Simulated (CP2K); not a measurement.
# ZrSeS under changes of volume

One of the cells (25.311 Å³/atom); the others are scaled copies at fixed shape and fractional positions:

```xyz
3
Lattice="3.7500 0.0000 0.0000 -1.8750 3.2476 0.0000 0.0000 0.0000 6.2348" Properties=species:S:1:pos:R:3 pbc="T T T"
Zr    0.0000    0.0000    0.0780
Se    1.8750    1.0825    4.6972
S     0.0000    2.1651    1.4596
```

The cell comes from a database or a generator and needn't be the stable form of this composition.

* Program: CP2K 2026.2
* Functional: PBEsol
* Potentials or basis: POTENTIAL_UZH Zr GTH-PBE-q12, Se GTH-PBE-q6, S GTH-PBE-q6; TZVP-MOLOPT-PBE-GTH basis
* Density cutoff: 6123 eV
* k mesh: 8 × 8 × 5
* Occupations: fermi-dirac, width 0.05 eV
* Spin: no spin polarisation

```tsv
volume (Å³/atom)	energy over the lowest point (meV/atom)	pressure (GPa)	gap on the mesh (eV)	largest force (eV/Å)
23.792	13.99	4.3	0.54	0.917
24.298	?	?	?	?
24.804	0.00	0.3	0.60	0.386
25.311	1.78	-1.4	0.63	0.159
25.817	8.64	-2.9	0.65	0.221
26.323	20.09	-4.3	0.67	0.418
26.829	35.68	-5.5	0.69	0.601
```

Question: What does the run at 24.298 Å³/atom give?

Answer: Energy over the lowest point 3.87 meV/atom; pressure 2.2 GPa; gap on the mesh 0.57 eV; largest force 0.641 eV/Å.

Worked out: A Birch-Murnaghan fit of order 3 (a polynomial in V^(-2/3)) to the other rows has its minimum at 24.89 Å³/atom with B0 = V·E''(V) = 86 GPa and B' = 4.1 at fixed shape and positions, which overstates the stiffness. It gives 3.87 meV/atom at 24.298 Å³/atom, against the run's 3.87, and -dE/dV = 2.2 GPa, against 2.2. A straight line through the other rows of the gap, of slope 1.24 eV per unit of ln V, gives 0.57 eV, against the run's 0.57.

Energies are extrapolated to zero smearing.

Caveats: the potentials were made for another functional, which shifts forces and pressure; an odd mesh through Γ misses points on the zone boundary, where band edges often lie; this functional lacks dispersion, which binds the layers, so the pressure and a relaxed spacing across them are unreliable; the basis of atomic orbitals isn't converged, which shifts pressures, moduli and gaps. Spin-orbit coupling on Se, Zr is left out.

Timing: 7 timed runs behind this (PBEsol single point; inputs of 3 atoms) took 34 to 48 s of wall time each (median 36 s), on one thread of Arm Neoverse V1. Launch command: `OMP_NUM_THREADS=1 cp2k.psmp -i zrses_eos.inp -o zrses_eos.out`. The hosts were shared, so the times are rough.
